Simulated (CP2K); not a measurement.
# MnO under changes of volume

One of the cells (10.999 Å³/atom); the others are scaled copies at fixed shape and fractional positions:

```
Mn O
1.0
     3.14508    0.00000    0.00000
     1.57254    2.72372    0.00000
     1.57254    0.90791    2.56795
Mn O
1 1
Cartesian
  0.0000 0.0000 0.0000
  3.1451 1.8158 1.2840
```

The cell is a database's computed one.

```yaml
Program: CP2K 2026.2
Functional: LDA
Potentials_or_basis: GTH_POTENTIALS Mn GTH-PADE-q15, O GTH-PADE-q6; TZVP-MOLOPT-SR-GTH, TZVP-MOLOPT-PBE-GTH basis
Density_cutoff: 8163 eV
k_mesh: 10 × 10 × 10
Occupations: fermi-dirac, width 0.01 eV
Spin: collinear spin, ferromagnetic start
Starting_moments: "[4.0, 0.0] μB"
```

```csv
volume (Å³/atom),energy over the lowest point (meV/atom),pressure (GPa),moment (μB per cell)
10.339,0.00,-9.5,4.62
10.559,?,?,?
10.779,31.39,-12.0,4.79
10.999,49.60,-14.6,4.80
11.219,71.36,-17.0,4.80
11.439,95.47,-18.2,4.85
11.659,121.09,-19.2,4.90
```

**Question.** What does the run at 10.559 Å³/atom give?

**Answer.** Energy over the lowest point 15.12 meV/atom; pressure -12.0 GPa; moment 4.65 μB per cell.

Worked out: A Birch-Murnaghan fit of order 3 (a polynomial in V^(-2/3)) to the other rows has no minimum within the range. It gives 14.42 meV/atom at 10.559 Å³/atom, against the run's 15.12, and -dE/dV = -11.3 GPa, against -12.0. A parabola through the other rows of the moment, of slope 0.268 μB per Å³/atom there, gives 4.70 μB, against the run's 4.65.

Energies are extrapolated to zero smearing.

Caveats: the basis of atomic orbitals isn't converged, which shifts pressures, moduli and gaps; a cell with one magnetic atom can't hold antiferromagnetic order, which such compounds often take.

Cost: 7 timed runs behind this (LDA single point; inputs of 2 atoms) took 92 s to 2.5 min of wall time each (median 1.7 min), on one thread of Arm Neoverse V2. Launch command: `OMP_NUM_THREADS=1 cp2k.psmp -i mno_eos.inp -o mno_eos.out`. The hosts were shared, so the times are rough.
